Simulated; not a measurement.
## CrB (Cmcm): electronic heat capacity and spin susceptibility from the density of states

All numbers below come from DFT PBE, scalar-relativistic, plane waves, PAW.

Cutoff 420 eV; k points 16×16×14 on the computed 4-atom cell (Γ-centred); Gaussian smearing, width 0.10 eV; no spin polarisation.

Relaxed cell: Cmcm, a = 2.925 Å, b = 7.837 Å, c = 2.914 Å, α = 90.00°, β = 90.00°, γ = 90.00°, 4 atoms in the primitive cell. Whether it is the stable form of this composition wasn't checked.

The density of states at the Fermi level is 2.834 states/eV in the cell of 4 atoms (2 formula units; both spins, tetrahedra on a 24×24×21 mesh).

What Sommerfeld coefficient and Pauli susceptibility does this give?

Per formula unit N(E_F) = 1.417 states/eV. γ = (π²/3) k_B² N(E_F) N_A = 2.357 mJ/(mol K²) per state/eV, so γ = 3.3 mJ/(mol K²), a mole of formula units. χ_P = μ_B² N(E_F) N_A = 3.23×10⁻⁵ emu/mol per state/eV gives 4.6×10⁻⁵ emu/mol. This is the bare band result: a measured γ of the same phase is as a rule larger by a factor 1 + λ from phonons and spin fluctuations, the spin part of χ is larger by the Stoner factor, and a measured χ also holds orbital and core terms. N(E_F) at one energy is sensitive to the mesh where the density of states has sharp peaks.

Spin polarisation was left out, and a magnetic state may lie lower.

A ferromagnetic start lost its moments in a first run, so spin was left out; other magnetic orders weren't tried.

Cost: 1 run of about 2.2 core-minutes, on Arm Neoverse V1 (shared hosts).